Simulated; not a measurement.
**Straining CsHgBr₃**

Level of theory: DFT PBEsol, scalar-relativistic, plane waves, PAW. Run with 420 eV cutoff, 6×6×6 k-mesh, Gaussian smearing of 0.10 eV, no spin polarisation.

Starting point, cell and atoms relaxed:

```xyz
5
Lattice="5.5339 0.0000 0.0000 0.0000 5.5339 0.0000 0.0000 0.0000 5.5339" Properties=species:S:1:pos:R:3 pbc="T T T"
Cs    0.0000    0.0000    0.0000
Hg    2.7670    2.7670    2.7670
Br    0.0000    2.7670    2.7670
Br    2.7670    0.0000    2.7670
Br    2.7670    2.7670    0.0000
```

Deformation: uniaxial strain along c, with the lengths of a and b and the atoms relaxed and the angles held, all within the symmetry that the strain leaves. Energies are extrapolated to zero smearing.

Spin–orbit coupling is left out, which can shift energies with elements as heavy as these.

```tsv
strain (%)	ΔE (meV/atom)	a (Å)	b (Å)	c (Å)
-3.0	3.7	5.584	5.584	5.368
-2.0	1.5	5.567	5.567	5.423
-1.0	0.3	5.549	5.549	5.479
+0.0	0.0	5.534	5.534	5.534
+1.0	0.3	5.516	5.516	5.589
+2.0	1.3	5.501	5.501	5.645
+3.0	2.8	5.487	5.487	5.700
```

Question: What stiffness (1/V) d²E/dε² at zero strain does a cubic fit over all points give?

Answer: A cubic fit gives (1/V) d²E/dε² = 34 GPa at zero strain (Young's modulus along this axis, angles held).

Question: How does the free axis a answer a small strain?

Answer: Between the innermost points its strain is -0.29 times the applied one.

Symmetry holds off the tilts and polar distortions that many cubic perovskites undergo.

Wall time of the runs with 5 atoms in the input, where recorded: PBEsol single point, 6.3 s on one thread of Arm Neoverse V1; PBEsol cell relaxation (6 runs), 19 to 26 s each on one thread of Intel Xeon 6975P-C (Granite Rapids). Launch command: `dft run input.yaml --threads 1 --pin off --max-ram 2560MiB --backend cpu --events-out ev --progress --plain --runs-dir out`. This isn't a like-for-like benchmark. The hosts were shared with other jobs. The program was a development build.
